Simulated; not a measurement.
**Density of states of CaPb$_{3}$**

Space group Pm-3m (No. 221). a = 4.891 Å, b = 4.891 Å, c = 4.891 Å, α = 90.00°, β = 90.00°, γ = 90.00°
```tsv
atom	site	symmetry	x	y	z
Ca	1a	m-3m	0.0000	0.0000	0.0000
Pb	3c	4/mm.m	0.0000	0.5000	0.5000
```

The runs use the primitive cell with vectors (4.891, 0.000, 0.000), (0.000, 4.891, 0.000), (0.000, 0.000, 4.891) Å, to which the k mesh refers.

The cell is COD entry 5910096, as deposited and not checked against the literature; nothing was relaxed. It is an old determination, and later ones may differ.

Spin–orbit coupling is left out, though it moves levels of the heavy atoms by tenths of an eV or more.

The calculation used DFT, LDA, all-electron LAPW, scalar-relativistic.

Numerical set-up: a Γ-centred 7×7×7 k mesh, Fermi–Dirac smearing of 0.03 eV, basis error target 1 meV/atom, no spin polarisation.

States per eV and cell, averaged over 0.6 eV, from -11.2 to 3.6 eV, with energies (bin centres) from the Fermi level; empty bins are left out. 

| E (eV) | total |
| --- | --- |
| -11.0 | 0.34 |
| -10.4 | 0.99 |
| -9.8 | 1.19 |
| -9.2 | 0.74 |
| -8.6 | 2.30 |
| -8.0 | 2.07 |
| -7.4 | 1.59 |
| -6.8 | 0.79 |
| -3.8 | 0.61 |
| -3.2 | 1.82 |
| -2.6 | 2.28 |
| -2.0 | 2.72 |
| -1.4 | 2.90 |
| -0.8 | 1.74 |
| -0.2 | 1.48 |
| 0.4 | 2.21 |
| 1.0 | 2.70 |
| 1.6 | 2.23 |
| 2.2 | 2.27 |
| 2.8 | 6.78 |
| 3.4 | 5.03 |

Time and hardware: the run behind this (4 atoms in its input) took 70 s of wall time on one thread of Intel Xeon Platinum 8488C (Sapphire Rapids), with a peak memory of 0.5 GiB. Command: `dft run input.yaml --threads 1 --pin off --max-ram 4096MiB --backend cpu --events-out ev --progress --plain --runs-dir out`. The host was shared, so the time is rough. The program was a development build.
